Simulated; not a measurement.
Runs of the program on EuNiGe3. It takes space group I4mm (No. 107, tetragonal). Conventional cell: a = 4.332 Å, b = 4.332 Å, c = 9.813 Å, α = 90.00°, β = 90.00°, γ = 90.00°. Eu (site symmetry 4mm) has 12 Ge at 3.17 to 3.30 Å and 5 Ni at 3.38 to 3.42 Å as nearest neighbours. Ge (site symmetry 4mm) is surrounded by 1 Ni at 2.33 Å. Ge (site symmetry 2mm) has 2 Ni at 2.37 Å and 2 Ge at 2.70 Å as nearest neighbours. Ni (site symmetry 4mm) has 5 Ge at 2.33 to 2.37 Å as nearest neighbours. The cell is a database's computed one.

```tsv
cell	target pressure (GPa)	gap on the mesh (eV)	pressure (GPa)	moment (μB)
relaxed to 5 GPa	5	none	5.0	6.72
relaxed to 20 GPa	20	none	20.0	6.67
relaxed to 30 GPa	30	none	30.0	(a)
relaxed to 2 GPa	2	none	2.0	6.73
relaxed	0	none	0.0	(b)
relaxed to 10 GPa	10	none	10.0	6.70
```

Alike in all rows: task relaxation of cell and atoms; level PBEsol; potentials or basis built-in PAW; spin collinear, ferromagnetic start; k mesh 9 × 9 × 9; cutoff (eV) 420; smearing fermi-dirac 0.05 eV.

Task: Fill in the values left out.

Result: (a) 6.65; (b) 6.74.

Caveats: the plane-wave basis is chosen anew once the cell has moved, so the energies of steps on either side of that aren't comparable; spin-orbit coupling is left out, which moves the levels of the heavy elements; without U or exact exchange the f levels are misplaced, which can close gaps and shift moments and volumes; the PAW data sets come from PBE, with cores solved anew for the run's functional, which leaves a small shift of forces and pressure.

A k mesh can miss the band edges, and the runs leave out spin-orbit coupling on Eu, Ge.

A gap of «none» marks a metal or a gap under the smearing width.

Timing: 6 timed runs behind this (PBEsol cell relaxation; inputs of 5 atoms) needed 2.6 to 3.9 min of wall time each (median 3.3 min), on 2 threads of Intel Xeon 6975P-C (Granite Rapids). Launch command: `dft run input.yaml --threads 2 --pin off --max-ram 5632MiB --backend cpu --events-out ev --progress --plain --runs-dir out`. The hosts were shared, and the program was a development build.
